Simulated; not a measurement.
Crystal: TaSeS.

```
Ta Se S
1.0
     3.43333    0.00000    0.00000
    -1.71666    2.97335    0.00000
     0.00000    0.00000    6.39995
Ta Se S
1 1 1
Direct
  0.00000 0.00000 0.01060
  0.66667 0.33333 0.74391
  0.33333 0.66667 0.24549
```

The cell comes from a database or a generator and needn't be the stable form of this composition.

```yaml
Program: an electronic-structure code
Task: relaxation of cell and atoms
Functional: PBEsol
Dispersion: D3(BJ)
Potentials_or_basis: built-in PAW
Cutoff: "420 eV (not typed: the program's choice for these potentials)"
k_mesh: 9 × 9 × 4
Occupations: fermi-dirac, width 0.05 eV
Spin: no spin polarisation
```

At the start: volume 21.78 Å³/atom.

Task: Where does the relaxation end?

Result: It ends after 8 steps and the volume is 18.44 Å³/atom (-15.3 %); space group P3m1 (No. 156, to 0.05 Å).

The path:
| step | energy change (eV) | largest force (eV/Å) | volume (Å³) |
| --- | --- | --- | --- |
| 1 | 0.0000 | 0.4076 | 65.33 |
| 2 | -0.1408 | 0.7926 | 56.44 |
| 3 | -0.2083 | 0.0679 | 54.65 |
| 4 | -0.2111 | 0.0292 | 55.84 |
| 5 | -0.2123 | 0.0082 | 55.25 |
| 6 | -0.2123 | 0.0283 | 55.34 |
| 7 | -0.2123 | 0.0004 | 55.31 |
| 8 | -0.2113 | 0.0003 | 55.31 |

Final structure:
```
Ta Se S
1.0
     3.32369    0.00000    0.00000
    -1.66185    2.87840    0.00000
     0.00000    0.00000    5.78163
Ta Se S
1 1 1
Direct
  0.00000 0.00000 0.01075
  0.66667 0.33333 0.71579
  0.33333 0.66667 0.27346
```

Caveat: the volume moved by over 15 %; the plane-wave basis is chosen anew once the cell has moved, so the energies of steps on either side of that aren't comparable; the PAW data sets come from PBE, with cores solved anew for the run's functional, which leaves a small shift of forces and pressure.

Run time: the PBEsol+D3(BJ) cell relaxation behind this (3 atoms in its input) took 21 s of wall time on 2 threads of Intel Xeon Platinum 8375C (Ice Lake), with a peak memory of 0.49 GiB. Launch command: `dft run input.yaml --threads 2 --pin off --max-ram 5632MiB --backend cpu --events-out ev --progress --plain --runs-dir out`. The host was shared, so the time is rough. The program was a development build.
